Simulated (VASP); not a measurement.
# Density of states: k-point mesh in 8 materials

VASP 6.6.1, density of states with PBE. Wanted: density of states by 0.5 eV bins within 8 %; centre of the states within 12 eV below the valence top within 0.03 eV; states at the Fermi level within 8 %.

For each material the setting was tightened step by step while the others stayed fixed. A value counts as enough if it and every tighter one keep the quantity within half of the tolerance of the tightest run.

| Material | Density of states by 0.5 eV bins: mesh (spacing, 1/Å) | Centre of the states within 12 eV below the valence top: mesh (spacing, 1/Å) | States at the Fermi level: mesh (spacing, 1/Å) |
|---|---|---|---|
| Cd (P6_3/mmc) | 25 × 25 × 12 (0.10) | 21 × 21 × 10 (0.12) | 25 × 25 × 12 (0.10) |
| Al₂Au (Fm-3m) | 16 × 16 × 16 (0.11) | 16 × 16 × 16 (0.11) | 13 × 13 × 13 (0.14) |
| CuAu (P4/mmm) | 19 × 19 × 15 (0.12) | 19 × 19 × 15 (0.12) | 23 × 23 × 18 (0.10) |
| Sn (I4_1/amd) | 19 × 19 × 19 (0.12) | 11 × 11 × 11 (0.20) | 13 × 13 × 13 (0.17) |
| V (Im-3m) | 17 × 17 × 17 (0.17) | 9 × 9 × 9 (0.33) | 20 × 20 × 20 (0.15) |
| Pt (Fm-3m) | 16 × 16 × 16 (0.17) | 19 × 19 × 19 (0.15) | 16 × 16 × 16 (0.17) |
| Cu (I4/mmm) | 18 × 18 × 18 (0.18) | 22 × 22 × 22 (0.14) | 15 × 15 × 15 (0.21) |
| Ca (Fm-3m) | 9 × 9 × 9 (0.22) | 17 × 17 × 17 (0.11) | 17 × 17 × 17 (0.11) |

The spacing is the largest over the three reciprocal axes, with the factor 2π.

Run times: 8 timed runs behind this (PBE relaxation) took 6.4 to 64 min of wall time each (median 20 min), on 1 to 4 MPI ranks of various AMD EPYC and Intel Xeon processors. Launch command of the longest: `mpirun -np 1 vasp_std > vasp.out`. The hosts were shared with other jobs.
